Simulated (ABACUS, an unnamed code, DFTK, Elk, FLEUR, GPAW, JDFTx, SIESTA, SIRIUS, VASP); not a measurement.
**SiC: programs and potentials compared**

```
Si C
1.0
     0.00000    2.17900    2.17900
     2.17900    0.00000    2.17900
     2.17900    2.17900    0.00000
Si C
1 1
Direct
  0.00000 0.00000 0.00000
  0.75000 0.75000 0.75000
```

Alike in all runs: task equation of state; functional PBEsol; k mesh 10 × 10 × 10; occupations fermi-dirac, width 0.05 eV; no spin polarisation; no spin-orbit coupling.

| program and potentials | plane-wave cutoff (eV) | notes | equilibrium volume (Å³/atom) | bulk modulus (GPa) |
| --- | --- | --- | --- | --- |
| JDFTx, PseudoDojo-SR-PBEsol-0.4.1-standard with smoothed tails | 1116 | - | 10.34 | 220.5 |
| DFTK, PseudoDojo SR PBEsol 0.4.1 standard (PBEsol) | 1116 | - | 10.34 | 220.5 |
| Elk, all-electron APW+lo, large basis | - | - | 10.35 | 221.1 |
| SIRIUS, all-electron FP-LAPW, apw+lo standard | - | - | 10.34 | 221.0 |
| ABACUS, PseudoDojo NC SR 0.4.1 PBEsol standard, plane waves | 1116 | - | 10.34 | 220.5 |
| unnamed code, all-electron LAPW, scalar-relativistic | - | - | 10.33 | 221.1 |
| GPAW, PAW data sets generated for this functional | 800 | - | 10.40 | 221.1 |
| SIRIUS, PseudoDojo 0.4.1 PBEsol standard (scalar relativistic) | 1127 | - | ? | ? |
| SIESTA, files PseudoDojo sr-pbesol-0.4.1-standard, DZP (energy shift 0.003 Ry) | - | atomic basis | 10.48 | 219.7 |
| VASP, PBE PAW files C, Si, 520 eV | 520 | potentials made for PBE | 10.36 | 220.9 |
| FLEUR, all-electron, FLAPW | - | - | 10.34 | 221.1 |

Q: Estimate from the other rows what the run with SIRIUS, PseudoDojo 0.4.1 PBEsol standard (scalar relativistic) gave.

A: Equilibrium volume 10.34 Å³/atom; bulk modulus 220.6 GPa. The other rows, which needn't bracket it: equilibrium volume 10.33 to 10.48; bulk modulus 219.7 to 221.1.

Run times: PBEsol equation of state in the unnamed code, 61 s on one thread. The hosts were shared with other jobs. The unnamed code was a development build.
